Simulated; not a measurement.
SnS under changes of volume

One of the cells (34.810 Å³/atom); the others are scaled copies at fixed shape and fractional positions:

```xyz
2
Lattice="0.0000 3.2651 3.2651 3.2651 0.0000 3.2651 3.2651 3.2651 0.0000" Properties=species:S:1:pos:R:3 pbc="T T T"
Sn    0.0000    0.0000    0.0000
S     1.6326    1.6326    1.6326
```

Measurements of this composition are mostly on another form, of space group No. 62.

* Program: an electronic-structure code
* Functional: HSE06
* Potentials or basis: built-in PAW
* Cutoff: 420 eV (not typed: the program's choice for these potentials)
* k mesh: 4 × 4 × 4
* Occupations: fermi-dirac, width 0.05 eV
* Spin: no spin polarisation

| volume (Å³/atom) | energy over the lowest point (meV/atom) | pressure (GPa) | gap on the mesh (eV) |
| --- | --- | --- | --- |
| 32.722 | ? | ? | ? |
| 33.418 | 1.95 | 0.8 | 0.40 |
| 34.114 | 0.00 | 0.0 | 0.48 |
| 34.810 | 1.47 | -0.7 | 0.56 |
| 35.506 | 6.05 | -1.4 | 0.64 |
| 36.203 | 13.40 | -2.0 | 0.70 |
| 36.899 | 23.28 | -2.6 | 0.77 |

**Question.** What does the run at 32.722 Å³/atom give?

**Answer.** Energy over the lowest point 7.70 meV/atom; pressure 1.7 GPa; gap on the mesh 0.30 eV.

Worked out: A Birch-Murnaghan fit of order 3 (a polynomial in V^(-2/3)) to the other rows has its minimum at 34.15 Å³/atom with B0 = V·E''(V) = 38 GPa and B' = 4.1. It gives 7.70 meV/atom at 32.722 Å³/atom, against the run's 7.70, and -dE/dV = 1.8 GPa, against 1.7. A straight line through the other rows of the gap, of slope 3.74 eV per unit of ln V, extrapolates to 0.33 eV, against the run's 0.30.

Energies are extrapolated to zero smearing.

Caveats: some runs use coarse meshes; spin-orbit coupling is left out, which moves the levels of the heavy elements; the PAW data sets come from PBE, with cores solved anew for the run's functional, which leaves a small shift of forces and pressure; the thresholds are loose for stress.

A mesh can miss the band edges.

Timing: 7 timed runs behind this (HSE06 single point; inputs of 2 atoms) took 6.7 to 10 s of wall time each (median 8 s), on one NVIDIA H100 GPU, with 2 threads of AMD EPYC 7R13 (Zen 3). The hosts were shared with other jobs. The program was a development build.
